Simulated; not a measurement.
PbHfO3 (Pm-3m) from a database of computed structures, relaxed with r2SCAN. The symmetry is Pm-3m (No. 221, cubic); a = 4.132 Å in the conventional setting, 14.11 Å³ an atom. Hf is surrounded by 6 O at 2.07 Å; Pb is surrounded by 12 O at 2.92 Å; O is surrounded by 2 Hf at 2.07 Å and 4 Pb at 2.92 Å.

The axes x, y and z are those of this cell:
```
Hf Pb O
1.0
     4.13199    0.00000    0.00000
     0.00000    4.13199    0.00000
     0.00000    0.00000    4.13199
Hf Pb O
1 1 3
Direct
  0.50000 0.50000 0.50000
  0.00000 0.00000 0.00000
  0.00000 0.50000 0.50000
  0.50000 0.00000 0.50000
  0.50000 0.50000 0.00000
```

Unstrained: PBE gives a direct gap of 2.467 eV at X. With r2SCAN the gap is 2.914 eV and direct, at X. HSE06 gives a direct gap of 3.505 eV at X. Meshes: PBE 6×6×6, r2SCAN 6×6×6, HSE06 4×4×4. Strains are changes of length per length. After each strain the atoms were relaxed again with r2SCAN within the symmetry that the strain leaves, so tilts or polar shifts that break it weren't tested; points keep the names that they have in the unstrained zone. The values are computed, spin-unpolarised, and not measurements.

(1) Apply isotropic -2.49 % on every length. How far does the gap move, against the unstrained cell?

(2) Estimate what uniaxial -5.32 % along x, other directions held does to the gap.

(3) One strain changed the r2SCAN stress by xx -2.30, yy -2.30, zz -7.83 GPa (compression positive) and the gap by -0.176 eV (PBE), -0.155 eV (r2SCAN), -0.104 eV (HSE06). Which kind of strain was it, and roughly how large?

Answers

(1) PBE: the gap goes from 2.467 to 2.483 eV (+0.016 eV). r2SCAN: the gap goes from 2.914 to 2.940 eV (+0.026 eV). HSE06: the gap goes from 3.505 to 3.494 eV (-0.011 eV). The r2SCAN energy rises by 47.8 meV an atom.

(2) PBE: the gap goes from 2.467 to 2.079 eV (-0.388 eV). r2SCAN: the gap goes from 2.914 to 2.528 eV (-0.386 eV). HSE06: the gap goes from 3.505 to 3.065 eV (-0.440 eV). The r2SCAN energy rises by 52.9 meV an atom.

(3) Uniaxial +2.59 % along z, other directions held. The pattern of the stress gives the kind; the size needs the stiffness, so it is an estimate.

Spin-orbit coupling is left out; in compounds of Pb, Bi, Tl or Hg it can lower a gap by up to about 1 eV, split its edges or invert the bands.

The meshes of the hybrids are coarse, so their gaps aren't converged to the digits shown.

Wall time of the runs with 5 atoms in the input: PBE single point (4 runs), 1.1 to 1.7 s each; r2SCAN single point (4 runs), 2.1 to 4.1 s each; HSE06 single point (4 runs), 28 to 33 s each. They ran on 4 threads of Arm Neoverse V2. Launch command: `dft run input.yaml --threads 4 --pin off --max-ram 4608MiB --backend cpu --events-out ev --progress --plain --runs-dir out`. The times give a sense of scale, and aren't a controlled comparison. The hosts were shared with other jobs. The program was a development build.
